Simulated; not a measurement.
## TaRu (P4/mmm), symmetry broken, then relaxed

The calculation used DFT PBEsol, scalar-relativistic, plane waves, PAW. Cutoff 420 eV, Γ-centred 12×12×10 k-points, Gaussian smearing of 0.15 eV. Spin–orbit coupling is left out, which can shift energies with elements as heavy as these. No spin polarisation. Energies are free energies at this smearing, counted from the undisturbed cell; pressure is positive in compression.

Zero of the scan (relaxed at this level; it needn't be the usual structure):

```
Ta Ru
1.0
     3.02346    0.00000    0.00000
     0.00000    3.02346    0.00000
     0.00000    0.00000    3.38723
Ta Ru
1 1
Direct
  0.50000 0.50000 0.50000
  0.00000 0.00000 0.00000
```

The atoms are displaced (Å, in the unstrained cell):

```csv
atom,ux,uy,uz
Ta1,0.205,0.375,-0.233
Ru2,-0.205,-0.375,0.233
```

The cell is strained by (-0.0180, 0.1085, 0.0302, -0.0935, -0.0412, -0.0756) (xx, yy, zz, yz, xz, xy; engineering shear). Cell and atoms are then relaxed.

Does the relaxation return to the undisturbed structure?

Yes (up to a choice of domain or origin): same space group and volume, and an energy -0.1 meV/atom from it. The disturbance itself cost 2176.4 meV/atom. The final space group reads P4/mmm (tolerance 0.05 Å) and the volume changes by 0.08 %.

Final structure:

```xyz
2
Lattice="3.0275 -0.0003 -0.0001 -0.0003 3.0281 0.0000 -0.0004 -0.0005 3.3803" Properties=species:S:1:pos:R:3 pbc="T T T"
Ta    1.5134    1.5137    1.6901
Ru    3.0269    3.0273    3.3802
```

The relaxation, step by step (energy from the first step; small jumps at an unchanged geometry come where the plane waves are selected anew for the new cell):

```tsv
step	ΔE (meV/atom)	largest force component (eV/Å)	pressure (GPa)
1	0.0	9.518	55.36
2	-1624.6	1.614	-7.03
3	-1858.2	1.298	1.05
4	-2027.4	1.260	6.70
5	-2113.3	0.976	8.65
6	-2169.5	0.194	-2.76
7	-2176.7	0.013	-0.19
8	-2176.9	0.001	0.02
9	-2176.9	0.000	0.00
10	-2176.5	0.000	-0.04
```

Wall times with 2 atoms in the input, where recorded: PBEsol single point (2 runs), 6.9 to 36 s each; PBEsol cell relaxation, 7.8 min. They ran on one thread of Arm Neoverse V1. Launch command: `dft run input.yaml --threads 1 --pin off --max-ram 2560MiB --backend cpu --events-out ev --progress --plain --runs-dir out`. The times give a sense of scale, and aren't a controlled comparison. The hosts were shared, so the times are rough. The program was a development build.
